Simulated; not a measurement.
Does relaxation matter for the field gradients of ZrO2 with yttrium replacing Zr?

Start: a supercell of ZrO2 (fluorite type, Fm-3m) built from an entry of the Crystallography Open Database (COD) (the entry's cell lengths or inner coordinates differ somewhat from later room-temperature determinations), with all atoms left at the host's positions.

```
Y Zr O
1.0
     0.00000    5.07000    5.07000
     5.07000    0.00000    5.07000
     5.07000    5.07000    0.00000
Y Zr O
1 7 16
Direct
  0.00000 0.00000 0.00000
  0.00000 0.00000 0.50000
  0.00000 0.50000 0.00000
  0.00000 0.50000 0.50000
  0.50000 0.00000 0.00000
  0.50000 0.00000 0.50000
  0.50000 0.50000 0.00000
  0.50000 0.50000 0.50000
  0.12500 0.12500 0.12500
  0.12500 0.12500 0.62500
  0.12500 0.62500 0.12500
  0.12500 0.62500 0.62500
  0.62500 0.12500 0.12500
  0.62500 0.12500 0.62500
  0.62500 0.62500 0.12500
  0.62500 0.62500 0.62500
  0.37500 0.37500 0.37500
  0.37500 0.37500 0.87500
  0.37500 0.87500 0.37500
  0.37500 0.87500 0.87500
  0.87500 0.37500 0.37500
  0.87500 0.37500 0.87500
  0.87500 0.87500 0.37500
  0.87500 0.87500 0.87500
```

Atom numbers follow the list; atoms alike are taken as one site, whose name carries the number of the first.

Level of theory: DFT, PBE, plane waves and PAW, scalar-relativistic, 420 eV cutoff, Γ-centred 3×3×3 k-points, Fermi–Dirac smearing 0.01 eV, cell charge -1.

The largest force at the start is 1.8 eV/Å. Relaxing the ions at fixed cell moves them by 0.080 Å at most (atom 9, O) and 0.049 Å rms. End positions:

```
CELL_PARAMETERS angstrom
0.00000 5.07000 5.07000
5.07000 0.00000 5.07000
5.07000 5.07000 0.00000
ATOMIC_POSITIONS crystal
Y 0.00000 0.00000 0.00000
Zr 0.00000 0.00000 0.50000
Zr 0.00000 0.50000 0.00000
Zr 0.00000 0.50000 0.50000
Zr 0.50000 0.00000 0.00000
Zr 0.50000 0.00000 0.50000
Zr 0.50000 0.50000 0.00000
Zr 0.50000 0.50000 0.50000
O 0.12957 0.12957 0.12957
O 0.12957 0.12957 0.61130
O 0.12957 0.61130 0.12957
O 0.12940 0.62353 0.62353
O 0.61130 0.12957 0.12957
O 0.62353 0.12940 0.62353
O 0.62353 0.62353 0.12940
O 0.62353 0.62353 0.62353
O 0.37647 0.37647 0.37647
O 0.37647 0.37647 0.87060
O 0.37647 0.87060 0.37647
O 0.38870 0.87043 0.87043
O 0.87060 0.37647 0.37647
O 0.87043 0.38870 0.87043
O 0.87043 0.87043 0.38870
O 0.87043 0.87043 0.87043
```

```tsv
site	atom	moved (Å)	first shell before	first shell after	V_zz before (10²¹ V/m²)	η before
Y	1	0.000	8 O at 2.20 Å	8 O at 2.28 Å	0.00	–
Zr2	2	0.000	8 O at 2.20 Å	8 O at 2.17–2.20 Å	1.32	0.58
O9	9	0.080	1 Y at 2.20 Å, 3 Zr at 2.20 Å	3 Zr at 2.17 Å, 1 Y at 2.28 Å	-1.89	0.00
O12	12	0.026	4 Zr at 2.20 Å	4 Zr at 2.17–2.20 Å	-0.22	0.00
```

Question: How do the gradients change?

Answer: 

| site | atom | V_zz after | η after | change of V_zz |
| --- | --- | --- | --- | --- |
| Y | 1 | 0.00 | – | 0.00 |
| Zr2 | 2 | 2.22 | 0.43 | +0.90 |
| O9 | 9 | -1.23 | 0.00 | +0.66 |
| O12 | 12 | -0.92 | 0.00 | -0.70 |

The largest change of V_zz is on Zr2, from 1.32 to 2.22. In per cent, |V_zz| changes by +68 on Zr, -35 on O (all sites that start above 0.5). On Zr2 V_xx and V_yy change places (or their axes turn by over 50°), so the two values of η hide a larger change. Other sites without a gradient aren't listed.

The defect repeats with the cell of 24 atoms, so it feels its images: sites between two images don't show the values beside a lone defect, and zeros or small values of η there can come from the images' arrangement. This high-symmetry form of ZrO2 is unstable when cold, to shifts of the oxygen columns, towards the tetragonal form. The symmetry of the cell holds that distortion back, wholly or in part, and it would change the field gradients, the more the larger the distortion. A uniform background compensates the cell's charge. Without spin–orbit coupling (the program notes it for Y and Zr) the gradients can shift by some per cent, and by up to a factor of two, as the program warns. The cell keeps the host's lattice, where the PBE pressure is 8 GPa (in a charged cell this depends on the convention for the mean potential).
Before: The neighbours have not yet relaxed around the defect (largest force 1.8 eV/Å), so a real crystal will differ.
After: The relaxation keeps the site symmetry m-3m of the start, so the impurity can't leave its site; a start off the site could end lower.

Timing: of two timed runs behind this (inputs of 24 atoms), the shorter took 20 s of wall time and the longer 39 s, on one thread of Arm Neoverse V1. Launch command: `dft run input.yaml --threads 1 --pin off --max-ram 3072MiB --backend cpu --events-out ev --progress --plain --runs-dir out`. The machines were shared, and the program was a development build.
